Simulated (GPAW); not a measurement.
A run of GPAW 26.7.0 is set up as follows.

Contents of run.py:

```python
from ase import Atoms
from ase.filters import FrechetCellFilter
from ase.io import write
from ase.optimize import BFGS
from ase.units import GPa
from gpaw import GPAW, PW, setup_paths

setup_paths.insert(0, '.')

atoms = Atoms(['Pb', 'Pb'],
              cell=[[3.48, 0.0, 0.0],
                    [-1.74, 3.0137684052, 0.0],
                    [0.0, 0.0, 5.59]],
              scaled_positions=[[0.6666666667, 0.3333333333, 0.75],
                                [0.3333333333, 0.6666666667, 0.25]],
              pbc=True)

calc = GPAW(mode=PW(600),
            xc='PBEsol',
            kpts={'size': (7, 7, 4), 'gamma': True},
            occupations={'name': 'fermi-dirac', 'width': 0.05},
            nbands=24,
            convergence={'density': 1e-05, 'forces': 0.0001},
            maxiter=150,
            txt='gpaw.txt')
atoms.calc = calc
opt = BFGS(FrechetCellFilter(atoms, scalar_pressure=20 * GPa), trajectory='relax.traj', logfile='-')
done = opt.run(fmax=0.02, steps=60)
calc.write('gs.gpw')
write('result.traj', atoms)
print('Converged:', done)
print('Cell:', atoms.cell.cellpar().round(4))
print('Volume:', round(atoms.get_volume(), 4))
print(atoms.get_scaled_positions().round(5))
```

Potentials or basis: PAW data sets generated in the run's folder for this functional, pw.

Launch:

```console
$ gpaw-setup -f PBEsol Pb
$ OMP_NUM_THREADS=1 python run.py
```

Q: Predict the space group after relaxing (to 0.05 Å).

A: P6_3/mmc (No. 194).

Q: Predict the relaxed cell.

A: a = 3.246 Å, b = 3.246 Å, c = 5.151 Å, α = 90.00°, β = 90.00°, γ = 120.00°.

The path:
| step | energy change (eV) | largest force (eV/Å) | pressure (GPa) | volume (Å³) |
| --- | --- | --- | --- | --- |
| 1 | 0.0000 | 0.0001 | 0.46 | 58.63 |
| 2 | 0.0717 | 0.0001 | 5.26 | 54.30 |
| 3 | 0.8215 | 0.0001 | 24.93 | 45.45 |
| 4 | 0.5744 | 0.0001 | 19.35 | 47.25 |
| 5 | 0.6011 | 0.0000 | 19.97 | 47.03 |
| 6 | 0.6065 | 0.0000 | 20.11 | 46.99 |
| 7 | 0.6072 | 0.0000 | 20.13 | 46.98 |
| 8 | 0.6035 | 0.0000 | 20.04 | 47.01 |

Caveat: the real-space grid changes only in steps as the cell moves; the volume moved by over 15 % at a fixed basis, so the end points are rough. Spin-orbit coupling is left out, which matters for the levels of Pb.

Run time: the PBEsol cell relaxation behind this (2 atoms in its input) took 53 s of wall time on one thread of AMD EPYC 9R45 (Zen 5). The host was shared with other jobs.
